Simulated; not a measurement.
Input file:

```yaml
crystal:
  lattice:
    - [1.9541560479, 1.1282325203, 6.5741565]
    - [-1.9541560479, 1.1282325203, 6.5741565]
    - [0.0, -2.2564650406, 6.5741565]
  atoms:
    - { symbol: Al, position: [1.0018690114, 1.0018690114, 1.0018690114] }
    - { symbol: Ga, position: [0.5067136186, 0.5067136186, 0.5067136186] }
    - { symbol: As, position: [0.111901202, 0.111901202, 0.111901202] }
    - { symbol: As, position: [0.629517168, 0.629517168, 0.629517168] }
basis:
  ecutwfc: 420
kpoints:
  mp_grid: { grid: [12, 12, 12] }
hamiltonian:
  xc: pbe
scf:
  occupations: { method: gaussian, width: 0.05 }
output:
  forces: true
  stress: true
  eigenvalues: true
```

Launched with
```bash
dft run input.yaml --threads 1 --pin off --max-ram 1331MiB --backend cpu --events-out ev --progress --plain --runs-dir out
```

Level of theory: DFT PBE, scalar-relativistic, plane waves, PAW.

Part of what the program printed, abridged (iterations and final results):

```
SCF iter   1: F=—  HF=-14033.594595 eV  |F-HF|=—  |Δ(HF+E_count)|=         —  Δρ=1.58e-3  dr2=8.41e-3  ethr=1.77e-3  ⟨swp⟩=6.4  Hψ=23599  notcnv=0
SCF iter   2: F=—  HF=-14033.591830 eV  |F-HF|=—  |Δ(HF+E_count)|=   2.76e-3  Δρ=7.75e-4  dr2=1.69e-3  ethr=1.83e-5  ⟨swp⟩=1.5  Hψ=7573  notcnv=0  defer=1
SCF iter   3: F=—  HF=-14033.591625 eV  |F-HF|=—  |Δ(HF+E_count)|=   2.05e-4  Δρ=4.55e-4  dr2=2.03e-4  ethr=3.67e-6  ⟨swp⟩=2.0  Hψ=8496  notcnv=0  defer=1
SCF iter   4: F=—  HF=-14033.591507 eV  |F-HF|=—  |Δ(HF+E_count)|=   1.18e-4  Δρ=1.83e-4  dr2=3.93e-5  ethr=4.41e-7  ⟨swp⟩=2.0  Hψ=7928  notcnv=0  defer=1
SCF iter   5: F=—  HF=-14033.591529 eV  |F-HF|=—  |Δ(HF+E_count)|=   2.21e-5  Δρ=5.21e-5  dr2=3.62e-6  ethr=8.54e-8  ⟨swp⟩=2.0  Hψ=8509  notcnv=0  defer=4
SCF iter   6: F=—  HF=-14033.591528 eV  |F-HF|=—  |Δ(HF+E_count)|=   1.06e-6  Δρ=2.97e-5  dr2=1.08e-6  ethr=7.87e-9  ⟨swp⟩=2.0  Hψ=9453  notcnv=0  defer=6
SCF iter   7: F=-14033.591529 eV  HF=-14033.591529 eV  |F-HF|=9.53e-8  |Δ(HF+E_count)|=   2.20e-7  Δρ=9.11e-6  dr2=7.15e-8  ethr=2.17e-10  ⟨swp⟩=7.1  Hψ=25910  notcnv=0
SCF 1 converged in 7 iterations: F = -14033.591529 eV  dr2 = 7.15e-8
SCF converged after 7 iterations
Free energy (F): -14033.591529 eV
Harris-Foulkes:  -14033.591529 eV  (|F-HF|=9.53e-8)
Internal energy: -14033.591483 eV  (E = F + TS)
E sigma→0 (E₀):  -14033.591506 eV
Entropy (-TS):   -0.000045 eV (-0.011 meV/atom)
Fermi energy:    8.328182 eV
--- Per-component energies (eV) ---
  E_band       = -565.001077
  E_kinetic    = 349.259108
  E_local      = -6095.067400  (includes V_loc(G=0)·N_el)
  E_nonlocal   = -905.057142
  E_hartree    = 3142.698566
  E_xc         = -268.680033
  E_vxc        = -247.321987  (∫ρ·V_xc dr)
  E_paw        = -6127.680704  (= ΣΔE_a)
  E_vpaw       = 47.782942  (= ΣTr[D̂ρ^β])
  E_aug_tail   = -0.000090  (compensation charges beyond the density's cutoff)
  E_ewald      = -4129.063789
  E_smearing   = -0.000045  (= −TS)
--- Forces (eV/Å), atoms counted from 1 ---
  atom   1  Al     0.00000000     0.00000000    -2.46410794
  atom   2  Ga     0.00000000     0.00000000    -1.78388191
  atom   3  As     0.00000000     0.00000000     5.04400594
  atom   4  As     0.00000000     0.00000000    -0.79606202
--- Stress (GPa, compression-positive) ---
        5.941252       0.000000       0.000000
        0.000000       5.941252       0.000000
        0.000000       0.000000      12.262408
  P = ⅓ Tr σ = 8.0483 GPa (80.483 kbar)
--- Band table (eV; the first three rows and the last of 189) ---
  k-point 0: bands = ["-27.2515", "-27.2297", "-27.2297", "-27.1893", "-27.1893", "-26.8555", "-26.8316", "-26.8316", "-26.8165", "-26.8165", "-6.7854", "-6.7349", "-6.7349", "-6.6870", "-6.6870", "-4.8402", "-3.0261", "0.9197", "6.6269", "6.6269", "6.9614", "8.2816", "8.2816", "9.0801", "10.1386", "11.7919", "11.7919", "12.2103"]
  k-point 1: bands = ["-27.2514", "-27.2297", "-27.2297", "-27.1893", "-27.1891", "-26.8554", "-26.8316", "-26.8316", "-26.8165", "-26.8164", "-6.7838", "-6.7383", "-6.7332", "-6.6885", "-6.6870", "-4.7704", "-2.9809", "0.9848", "6.0479", "6.5235", "6.8844", "7.5115", "8.1195", "9.6531", "10.5840", "11.6082", "12.0072", "12.3926"]
  k-point 2: bands = ["-27.2512", "-27.2299", "-27.2297", "-27.1893", "-27.1888", "-26.8553", "-26.8317", "-26.8316", "-26.8165", "-26.8161", "-6.7802", "-6.7471", "-6.7289", "-6.6919", "-6.6867", "-4.5661", "-2.8563", "1.1693", "5.0359", "6.0885", "6.2720", "6.8237", "7.7432", "10.1929", "10.9405", "11.3970", "12.5253", "12.6621"]
  k-point 188: bands = ["-27.2515", "-27.2297", "-27.2297", "-27.1893", "-27.1893", "-26.8555", "-26.8316", "-26.8316", "-26.8165", "-26.8165", "-6.7837", "-6.7349", "-6.7349", "-6.6870", "-6.6870", "-4.4546", "-3.8007", "2.9825", "3.7673", "6.7455", "6.7455", "7.9528", "7.9528", "10.1048", "10.8515", "12.4483", "12.4483", "12.7035"]
```

The run converged.

Time and hardware: the PBE single point behind this (4 atoms in its input) took 21 s of wall time on one thread (processor not recorded). The program was a development build.
